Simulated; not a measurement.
# What DFT gives for SbRu

```
CELL_PARAMETERS angstrom
5.91536 0.00000 0.00000
0.00000 3.67408 0.00000
0.00000 0.00000 6.52954
ATOMIC_POSITIONS crystal
Ru 0.00530 0.25000 0.20370
Ru 0.49470 0.75000 0.70370
Ru 0.50530 0.25000 0.29630
Ru 0.99470 0.75000 0.79630
Sb 0.19920 0.25000 0.58080
Sb 0.30080 0.75000 0.08080
Sb 0.69920 0.25000 0.91920
Sb 0.80080 0.75000 0.41920
```

The numbers come from plane-wave PAW DFT: PBE, no spin polarisation, 420 eV, 6×9×5 Γ-centred k points, fermi-dirac occupations (width 0.1 eV). Nothing was relaxed.

(1) Which element gives electrons and which takes them?

(2) Metal or insulator?

(3) Is the cell too large or too small?

(4) Which atom feels the largest force, and which way?

Origin: a database entry at a rescaled volume. Caveats: atoms or cell far from equilibrium.

Results:

(1) Bader charges in e: Sb +0.41, Ru -0.41. In the mean Sb gives up most and Ru takes most.

(2) It is a metal, with about 6.8 states/eV a cell as the mean within 0.25 eV of the Fermi level, mostly Ru d (79 %) and Sb p (15 %).

(3) The pressure is 10.7 GPa (compression positive), so with the atoms held at these fractions the cell would first expand. The principal stresses 9.9, 10.2, 12.0 GPa differ, so its shape would change too.

(4) The largest is on Sb5 (and as large on other atoms): 0.21 eV/Å, components (-0.13, 0.00, -0.16). It makes 83° with the line to a nearest neighbour, Ru3 at 2.59 Å.

Run time: the run behind this (8 atoms in its input) needed 2.6 min of wall time on one thread (processor not recorded). The program was a development build.
